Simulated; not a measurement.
## RuC3Br2O3, one structure, two calculations

Cell: a computed structure from the Materials Project (it need not be an observed phase).

Space group C2/m (No. 12); a = 10.8759, b = 7.5039, c = 9.5667 Å, β = 106.36°.

```csv
site,Wyckoff,site symmetry,x,y,z
Ru,4i,m,0.9366,0.0000,0.7887
C3,8j,1,0.5937,0.3152,0.3522
C6,4i,m,0.2378,0.0000,0.2024
Br9,4i,m,0.1710,0.0000,0.7745
Br10,4g,2,0.5000,0.2627,0.0000
O13,4i,m,0.3444,0.0000,0.2055
O15,8j,1,0.3907,0.8005,0.5654
```

One atom of each set is listed; the run and its k-mesh use a cell of 18 atoms with edges of 6.61, 6.61, 9.57 Å.

First run. The numbers come from a DFT calculation (PBE, plane waves and PAW, scalar-relativistic, 420 eV cutoff, Γ-centred 5×5×4 k-points, Fermi–Dirac smearing 0.05 eV).

```json
{"site": "Ru", "V_zz (10²¹ V/m²)": "-5.81", "η": "0.09"}
{"site": "C3", "V_zz (10²¹ V/m²)": "-5.90", "η": "0.01"}
{"site": "C6", "V_zz (10²¹ V/m²)": "-6.02", "η": "0.01"}
{"site": "Br9", "V_zz (10²¹ V/m²)": "46.3", "η": "0.07"}
{"site": "Br10", "V_zz (10²¹ V/m²)": "-41.4", "η": "0.35"}
{"site": "O13", "V_zz (10²¹ V/m²)": "-1.62", "η": "0.06"}
{"site": "O15", "V_zz (10²¹ V/m²)": "-1.26", "η": "0.52"}
```

Second run. The same atoms and settings, except that the functional is r2SCAN and the cutoff is 500 eV.

Q: Given the first result, estimate the second.

A: 

```csv
site,V_zz,η,change of V_zz
Ru,-5.66,0.08,+0.15
C3,-6.46,0.00,-0.56
C6,-6.57,0.01,-0.55
Br9,44.0,0.05,-2.37
Br10,-39.3,0.39,+2.10
O13,-1.56,0.10,+0.06
O15,-1.16,0.58,+0.10
```

The largest change of V_zz is on Br9, from 46.3 to 44.0. In per cent, |V_zz| changes by -3 on Ru, +9 on C, -5 on Br, -9 to -4 on O (all sites that start above 0.5).

Without spin–orbit coupling (the program notes it for Ru) the gradients can shift by some per cent, and by up to a factor of two, as the program warns. With these PAW files V_zz is typically within 2 to 3 % of all-electron values, but misses above 10 % occur on Ru.
For the first run: The largest force is 0.8 eV/Å, so the atoms aren't at the calculated equilibrium and relaxing them would move these values.
For the second run: The largest force is 1.9 eV/Å, so the atoms aren't at the calculated equilibrium and relaxing them would move these values.

Time and hardware: of two timed runs behind this (inputs of 18 atoms), the shorter took 1.7 min of wall time and the longer 3 min, on one thread of Arm Neoverse V2. Launch command: `dft run input.yaml --threads 1 --pin off --max-ram 2560MiB --backend cpu --events-out ev --progress --plain --runs-dir out`. The hosts were shared, and the program was a development build.
